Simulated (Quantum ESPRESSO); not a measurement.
## YS under changes of volume

One of the cells (20.653 Å³/atom); the others are scaled copies at fixed shape and fractional positions:

```
Y S
1.0
     0.00000    2.74365    2.74365
     2.74365    0.00000    2.74365
     2.74365    2.74365    0.00000
Y S
1 1
Direct
  0.50000 0.50000 0.50000
  0.00000 0.00000 0.00000
```

* Program: Quantum ESPRESSO 7.5
* Functional: LDA
* Potentials or basis: GBRV 1.5 LDA
* Cutoff: 612 eV
* Density cutoff: 4898 eV
* k mesh: 8 × 8 × 8
* Occupations: fermi-dirac, width 0.05 eV
* Spin: no spin polarisation

```csv
volume (Å³/atom),energy over the lowest point (meV/atom),pressure (GPa)
19.414,4.08,2.8
19.827,0.00,0.3
20.240,1.95,-1.9
20.653,9.29,-3.9
21.066,21.49,-5.6
21.479,?,?
21.892,58.29,-8.6
```

**Question.** What does the run at 21.479 Å³/atom give?

**Answer.** Energy over the lowest point 37.95 meV/atom; pressure -7.2 GPa.

Worked out: A Birch-Murnaghan fit of order 3 (a polynomial in V^(-2/3)) to the other rows has its minimum at 19.89 Å³/atom with B0 = V·E''(V) = 111 GPa and B' = 4.5. It gives 37.96 meV/atom at 21.479 Å³/atom, against the run's 37.95, and -dE/dV = -7.2 GPa, against -7.2.

Energies are extrapolated to zero smearing.

Cost: 7 timed runs behind this (LDA single point; inputs of 2 atoms) took 7 to 8.7 s of wall time each (median 7.9 s), on 2 MPI ranks of Arm Neoverse V2. Launch command: `OMP_NUM_THREADS=1 mpirun -n 2 pw.x -nk 2 -in pw.in > pw.out`. The hosts were shared with other jobs.
